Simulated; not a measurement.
Relaxed structure of CH3CN on the (110) surface of InP, one molecule per 49.1 Å² (the molecule's atoms stand last):

```xyz
22
Lattice="8.3348 0.0000 0.0000 0.0000 5.8936 0.0000 0.0000 0.0000 25.8529" Properties=species:S:1:pos:R:3 pbc="T T T"
In    2.0837    2.9468    8.0000
In    6.2511    2.9468    8.0000
P     4.1674    1.4734    8.0000
P     0.0000    1.4734    8.0000
In    4.1674    0.0000   10.0837
In    0.0000    0.0000   10.0837
P     6.2511    4.4202   10.0837
P     2.0837    4.4202   10.0837
In    6.2518    2.9659   12.2650
In    2.0803    2.9655   12.2643
P    -0.0012    1.5011   12.1874
P     4.1662    1.5032   12.1772
In    0.0007   -0.3085   13.9367
In    4.1663   -0.3570   13.8628
P     2.0883    4.2574   14.4777
P     6.2454    4.2599   14.4775
C    -0.0523    4.0298   17.6025
C    -0.0200    5.4054   17.1517
N     0.0106    6.4897   16.7290
H    -1.0308    3.5904   17.3683
H     0.7123    3.4575   17.0565
H     0.1408    3.9670   18.6808
```

Theory: DFT PBE+D3(BJ), scalar-relativistic, plane waves, PAW. Settings: cutoff 420 eV, Γ-centred mesh 2×3×1 on the computed 22-atom cell, Gaussian smearing of 0.05 eV; no spin polarisation. The cell repeats along c with a dipole correction in the vacuum.

The slab and the molecular layer are also computed alone at these places.

**Question.** How does the adsorption energy per molecule split into interaction and deformation?

**Answer.** E_ads = -0.494 eV: interaction of the rigid parts -0.386 eV, deformation of the slab +0.016 eV, deformation of the molecule with its lateral interactions -0.124 eV.

**Question.** How much charge moves across the plane at z = 15.60 Å, midway between slab and molecule?

**Answer.** About 0.01 electrons a cell move down to the slab; half the integral of |Δρ| is 0.17 e.

**Question.** How does the density difference (whole less rigid parts, positive where electrons gather), summed over the plane, run along c?

**Answer.** (z (Å), Δρ (e/Å)): (6.03, 0.000), (6.32, 0.001), (6.46, 0.001), (6.75, 0.001), (6.89, 0.001), (7.18, 0.001), (7.32, 0.001), (7.61, -0.001), (7.76, -0.002), (8.04, -0.004), (8.19, -0.003), (8.47, -0.001), (8.62, 0.000), (8.90, 0.001), (9.05, 0.001), (9.34, 0.001), (9.48, 0.001), (9.77, 0.001), (9.91, 0.000), (10.20, -0.002), (10.34, -0.003), (10.63, -0.002), (10.77, 0.000), (11.06, 0.004), (11.35, 0.006), (11.49, 0.005), (11.78, 0.001), (11.92, -0.001), (12.21, -0.006), (12.35, -0.007), (12.64, -0.008), (12.78, -0.007), (13.07, -0.001), (13.21, 0.002), (13.50, 0.004), (13.64, 0.005), (13.93, 0.008), (14.08, 0.005), (14.36, -0.010), (14.51, -0.020), (14.79, -0.023), (14.94, -0.009), (15.22, 0.034), (15.37, 0.053), (15.66, 0.073), (15.80, 0.073), (16.09, 0.050), (16.37, 0.000), (16.52, -0.023), (16.80, -0.034), (16.95, -0.031), (17.24, -0.032), (17.38, -0.036), (17.67, -0.031), (17.81, -0.025), (18.10, -0.014), (18.24, -0.010), (18.53, -0.005), (18.67, -0.004), (18.96, -0.001), (19.10, -0.001), (19.39, 0.000), (19.53, 0.000), (19.82, 0.000), (19.96, 0.000), (20.25, 0.000), (20.40, 0.000), (20.68, 0.000), (20.83, 0.000), (21.11, 0.000)

Wall times, where recorded: PBE+D3(BJ) cell relaxation (2 atoms), 3.2 s; PBE+D3(BJ) single point (3 runs, 6 to 22 atoms), 3 to 25 s each; PBE+D3(BJ) relaxation (5 runs, 6 to 22 atoms), 41 s to 15 min each. They ran on 4 threads of various AMD EPYC, Arm Neoverse and Intel Xeon processors. Launch command of the longest: `dft run input.yaml --threads 4 --pin off --max-ram 10240MiB --backend cpu --events-out ev --progress --plain --runs-dir out`. This isn't a like-for-like benchmark. The hosts were shared, and the program was a development build.
